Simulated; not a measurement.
**Calculated with an electronic-structure code: BRh₂, vacancy hop by nudged elastic band**

The command:

```bash
dft run input.yaml --threads 4 --pin off --max-ram 8192MiB --backend cpu --events-out ev --progress --plain --runs-dir out
```

input.yaml:

```yaml
crystal:
  lattice:
    - [5.477195, 0.0, 0.0]
    - [0.0, 8.044, 0.0]
    - [0.0, 0.0, 7.518512]
  atoms:
    - { symbol: Rh, position: [0.16869334, 0.12334094, 0.57933849] }
    - { symbol: Rh, position: [0.33860197, 0.37500054, 0.07919969] }
    - { symbol: Rh, position: [0.66543951, 0.12176854, 0.92432939] }
    - { symbol: Rh, position: [0.83624954, 0.37923385, 0.42366811] }
    - { symbol: Rh, position: [0.02543257, 0.12515505, 0.19965197] }
    - { symbol: Rh, position: [0.47180924, 0.37152592, 0.69385041] }
    - { symbol: Rh, position: [0.52515626, 0.12585587, 0.29812086] }
    - { symbol: Rh, position: [0.97264099, 0.37632191, 0.79869583] }
    - { symbol: B, position: [0.7269184, 0.12464662, 0.59989303] }
    - { symbol: B, position: [0.7696972, 0.37830551, 0.09913777] }
    - { symbol: B, position: [0.23290179, 0.12464316, 0.90139013] }
    - { symbol: B, position: [0.26820109, 0.37575797, 0.40228141] }
    - { symbol: Rh, position: [0.33128967, 0.87311335, 0.07734694] }
    - { symbol: Rh, position: [0.6685923, 0.62258472, 0.92145617] }
    - { symbol: Rh, position: [0.83607978, 0.87630333, 0.42405632] }
    - { symbol: Rh, position: [0.02785387, 0.62206746, 0.19999939] }
    - { symbol: Rh, position: [0.47633093, 0.87020813, 0.7061712] }
    - { symbol: Rh, position: [0.5304211, 0.62292222, 0.30003622] }
    - { symbol: Rh, position: [0.97955997, 0.87351482, 0.7969176] }
    - { symbol: B, position: [0.72758939, 0.62313314, 0.59689851] }
    - { symbol: B, position: [0.7720377, 0.86974027, 0.09868479] }
    - { symbol: B, position: [0.23316728, 0.62664273, 0.90389684] }
    - { symbol: B, position: [0.27175457, 0.87313539, 0.40148434] }
kpoints:
  mp_grid: { grid: [3, 2, 2] }
magnetization:
  spin_polarized: false
scf:
  occupations: { method: gaussian, width: 0.1 }
hamiltonian:
  pseudopotentials: { kind: paw }
  xc: pbe
basis:
  ecutwfc: 420
neb:
  images: 3
  relax_end_points: true
  climbing: true
  f_tol: 0.1
  max_iterations: 40
  order_check: false
  final_atoms:
    - { symbol: Rh, position: [0.16869334, 0.12334094, 0.57933849] }
    - { symbol: Rh, position: [0.33860197, 0.37500054, 0.07919969] }
    - { symbol: Rh, position: [0.66543951, 0.12176854, 0.92432939] }
    - { symbol: Rh, position: [0.83624954, 0.37923385, 0.42366811] }
    - { symbol: Rh, position: [0.02543257, 0.12515505, 0.19965197] }
    - { symbol: Rh, position: [0.47180924, 0.37152592, 0.69385041] }
    - { symbol: Rh, position: [0.52515626, 0.12585587, 0.29812086] }
    - { symbol: Rh, position: [0.97264099, 0.37632191, 0.79869583] }
    - { symbol: B, position: [0.7269184, 0.12464662, 0.59989303] }
    - { symbol: B, position: [0.7696972, 0.37830551, 0.09913777] }
    - { symbol: B, position: [0.23290179, 0.12464316, 0.90139013] }
    - { symbol: B, position: [0.26820109, 0.37575797, 0.40228141] }
    - { symbol: Rh, position: [0.33128967, 0.87311335, 0.07734694] }
    - { symbol: Rh, position: [0.6685923, 0.62258472, 0.92145617] }
    - { symbol: Rh, position: [0.83607978, 0.87630333, 0.42405632] }
    - { symbol: Rh, position: [0.02785387, 0.62206746, 0.19999939] }
    - { symbol: Rh, position: [0.47633093, 0.87020813, 0.7061712] }
    - { symbol: Rh, position: [0.17193918, 0.62846063, 0.57797112] }
    - { symbol: Rh, position: [0.97955997, 0.87351482, 0.7969176] }
    - { symbol: B, position: [0.72758939, 0.62313314, 0.59689851] }
    - { symbol: B, position: [0.7720377, 0.86974027, 0.09868479] }
    - { symbol: B, position: [0.23316728, 0.62664273, 0.90389684] }
    - { symbol: B, position: [0.27175457, 0.87313539, 0.40148434] }
```

Origin of the cell: a database entry, scaled a little.

The cell is 1×2×1 cells of BRh2 with one Rh taken out; atom 18 (Rh) hops into the empty site, 2.87 Å away before the end points are relaxed. All atoms were shaken by about 0.02 Å first.

Output (shortened):

```
Warning: neb: disabling space-group detection — the band's intermediate images generally break the endpoint symmetry, so no spatial operation reduces the k-mesh or symmetrises the density, ex […]
Pseudopotentials: kind: paw
Pseudopotential: Rh, paw, valence charge 17, recommended cutoff 420 eV (normal), Rh.paw
Pseudopotential: B, paw, valence charge 3, recommended cutoff 420 eV (normal), B.paw
Functional definition: PBE
  exchange = pbe_x(kappa = kappa, mu = beta*pi^2/3)
  correlation = pbe_c(beta = beta)
parallel-image band execution: 3 concurrent image workers
NEB image 0
Crystal: 23 atoms, lattice volume = 331.255 Å³
Basis set: ecut = 420 eV, 6481 PW (Γ), exchange–correlation on 80×108×108 points (8 copies of the dense FFT grid, shifted against one another)
Bands: 168, of which v1, the nominal top of the filled ones, is band 140 counted from 1 (139 counted from 0)
[… 6 lines left out …]
Initial density: superposition of atomic densities (neutral atoms: chi_scale 0, normalization atom), corrected by the library's trained network
Functional: x = pbe(κ = 0.804, μ = 0.219515), c = pbe(β = 0.066725)
SCF iter   1: F=—  HF=-97282.769958 eV  Δρ=8.47e-3  dr2=1.06e-1  defer=11
SCF iter   2: F=—  HF=-97282.775879 eV  Δρ=4.15e-3  dr2=4.40e-2  defer=14
SCF iter   3: F=—  HF=-97282.767841 eV  Δρ=1.18e-3  dr2=6.03e-3  defer=14
[… 2 lines left out …]
SCF iter   6: F=—  HF=-97282.767586 eV  Δρ=2.72e-5  dr2=3.42e-6  defer=14
SCF iter   7: F=—  HF=-97282.767586 eV  Δρ=8.78e-6  dr2=3.24e-7  defer=14
SCF iter   8: F=-97282.767586 eV  HF=-97282.767586 eV  Δρ=2.97e-6  dr2=2.59e-8
NEB iter   1: max|band force component| = 2.132e0 eV/Å  barrier→ = 1.5142 eV  barrier← = 0.9526 eV  Δτ_max = 0.2000 Å  (47 SCF iters)
NEB iter   2: max|band force component| = 6.354e-1 eV/Å  barrier→ = 1.2171 eV  barrier← = 0.6556 eV  Δτ_max = 0.2000 Å  (26 SCF iters)
NEB iter   3: max|band force component| = 3.098e-1 eV/Å  barrier→ = 1.1390 eV  barrier← = 0.5775 eV  CI = image 3  Δτ_max = 0.2000 Å  (25 SCF iters)
NEB iter   4: max|band force component| = 3.636e-1 eV/Å  barrier→ = 1.0776 eV  barrier← = 0.5161 eV  CI = image 3  Δτ_max = 0.1003 Å  (27 SCF iters)
NEB iter   5: max|band force component| = 4.209e-1 eV/Å  barrier→ = 0.9632 eV  barrier← = 0.4016 eV  CI = image 3  Δτ_max = 0.2000 Å  (24 SCF iters)
NEB iter   6: max|band force component| = 2.342e-1 eV/Å  barrier→ = 0.7216 eV  barrier← = 0.1601 eV  CI = image 3  Δτ_max = 0.1013 Å  (26 SCF iters)
NEB iter   7: max|band force component| = 8.599e-1 eV/Å  barrier→ = 0.6833 eV  barrier← = 0.1218 eV  CI = image 3  Δτ_max = 0.0503 Å  (26 SCF iters)
NEB iter   8: max|band force component| = 8.605e-1 eV/Å  barrier→ = 0.6903 eV  barrier← = 0.1288 eV  CI = image 3  Δτ_max = 0.0504 Å  (24 SCF iters)
NEB iter   9: max|band force component| = 9.977e-1 eV/Å  barrier→ = 0.7002 eV  barrier← = 0.1387 eV  CI = image 3  Δτ_max = 0.1004 Å  (24 SCF iters)
NEB iter  10: max|band force component| = 1.235e0 eV/Å  barrier→ = 0.7988 eV  barrier← = 0.2372 eV  CI = image 3  Δτ_max = 0.2000 Å  (25 SCF iters)
NEB iter  11: max|band force component| = 9.696e-1 eV/Å  barrier→ = 1.0165 eV  barrier← = 0.4550 eV  CI = image 3  Δτ_max = 0.2000 Å  (27 SCF iters)
NEB iter  12: max|band force component| = 7.149e-1 eV/Å  barrier→ = 1.0398 eV  barrier← = 0.4782 eV  CI = image 3  Δτ_max = 0.2000 Å  (25 SCF iters)
NEB iter  13: max|band force component| = 4.236e-1 eV/Å  barrier→ = 0.9726 eV  barrier← = 0.4110 eV  CI = image 3  Δτ_max = 0.2000 Å  (28 SCF iters)
NEB iter  14: max|band force component| = 4.414e-1 eV/Å  barrier→ = 0.9318 eV  barrier← = 0.3703 eV  CI = image 3  Δτ_max = 0.0999 Å  (28 SCF iters)
NEB iter  15: max|band force component| = 3.092e-1 eV/Å  barrier→ = 0.9166 eV  barrier← = 0.3550 eV  CI = image 3  Δτ_max = 0.0985 Å  (28 SCF iters)
NEB iter  16: max|band force component| = 3.023e-1 eV/Å  barrier→ = 0.9006 eV  barrier← = 0.3391 eV  CI = image 3  Δτ_max = 0.0501 Å  (27 SCF iters)
NEB iter  17: max|band force component| = 1.485e-1 eV/Å  barrier→ = 0.8992 eV  barrier← = 0.3377 eV  CI = image 3  Δτ_max = 0.0972 Å  (24 SCF iters)
NEB iter  18: max|band force component| = 1.625e-1 eV/Å  barrier→ = 0.8983 eV  barrier← = 0.3368 eV  CI = image 3  Δτ_max = 0.0484 Å  (25 SCF iters)
NEB iter  19: max|band force component| = 7.606e-2 eV/Å  barrier→ = 0.8977 eV  barrier← = 0.3362 eV  CI = image 3  Δτ_max = 0.0000 Å  (24 SCF iters)
--- NEB band (5 images, 19 band iterations, 510 SCF iterations, 182 more in tests of the images' electronic states and relaxations of end points) ---
  forward barrier  = 0.897705 eV
  backward barrier = 0.336174 eV
  lagrangian_above_aufbau_ev (what the smearing adds, to first order; not taken off the barriers): saddle image -0.044934 eV, end points -0.045310 and -0.051716 eV
  climbing image's point = of an order that was not read
  energies are F+E_penalty+E_count in eV, relative to image 0
  image     s (Å)  Δ vs image 0  max|band force component| (eV/Å)
      0    0.0000      0.000000                                 —
      1    1.4567      0.132731                          7.606e-2
      2    2.9196      0.053455                          4.422e-2
  *   3    4.3874      0.897705                          1.660e-2
      4    5.7351      0.561532                                 —
```

The converged band:

| image | path over all atoms (Å) | ΔF (eV) | Rh x | y | z (Å) |
| --- | --- | --- | --- | --- | --- |
| 0 | 0.00 | 0.000 | 2.50 | 5.02 | 2.78 |
| 1 | 1.46 | 0.133 | 2.16 | 5.03 | 2.81 |
| 2 | 2.92 | 0.053 | 1.70 | 5.02 | 3.03 |
| 3 | 4.39 | 0.898 | 1.05 | 5.02 | 4.18 |
| 4 | 5.74 | 0.562 | 0.68 | 5.02 | 4.67 |

Highest image (3), forces in eV/Å:

```xyz
23
Lattice="5.477 0.000 0.000 0.000 8.044 0.000 0.000 0.000 7.519" Properties=species:S:1:pos:R:3:forces:R:3 pbc="T T T" image=3
Rh    0.705    1.000    4.637    0.001    0.000    0.004
Rh    2.194    2.969    0.980    0.005   -0.002    0.003
Rh    3.311    1.000    6.651   -0.004    0.000    0.012
Rh    5.006    2.932    2.810    0.001    0.001   -0.001
Rh   -0.080    1.000    0.864    0.000    0.000   -0.004
Rh    2.925    2.956    4.733    0.000    0.001   -0.005
Rh    2.824    1.000    2.801    0.004    0.000    0.003
Rh    5.629    3.083    6.518   -0.003   -0.009    0.003
B     4.095    1.000    4.522    0.000    0.000   -0.009
B     4.324    3.023    0.693   -0.005   -0.005    0.001
B     1.214    0.998    6.748    0.004    0.000    0.000
B     1.561    2.790    3.122    0.002   -0.001    0.001
Rh    2.193    7.075    0.979    0.005    0.002    0.003
Rh    3.151    5.022    6.771    0.000    0.000   -0.010
Rh    5.006    7.112    2.811    0.001   -0.001   -0.001
Rh   -0.159    5.022    1.006   -0.007    0.000    0.006
Rh    2.924    7.088    4.733    0.000   -0.001   -0.005
Rh    1.049    5.022    4.181   -0.009    0.000   -0.019
Rh    5.629    6.961    6.517   -0.003    0.009    0.004
B     3.006    5.022    4.729    0.009    0.000    0.004
B     4.324    7.021    0.694   -0.005    0.005    0.001
B     1.075    5.022    6.855    0.004    0.000    0.011
B     1.561    7.254    3.122    0.002    0.001    0.001
```

Barrier of this path: 0.90 eV forwards, 0.34 eV backwards, after 19 band iterations.

Caveats: no moments, though an odd count or open d shells may carry them; the k mesh is coarse if the cell is a metal; a small cell with a neutral vacancy and no spin, whose shape can make like sites unlike; the cell is held at a rescaled volume, and strain moves barriers; the hop was drawn among near neighbours and need not be the easiest path; few images and a loose tolerance, and neither the top nor the ends were tested for their order; another atom moves far along the path; the path has more than one hump.

Time: 20 min on 4 threads of Arm Neoverse V1, on a shared host, peak memory 2.3 GiB, from the program's own first density.
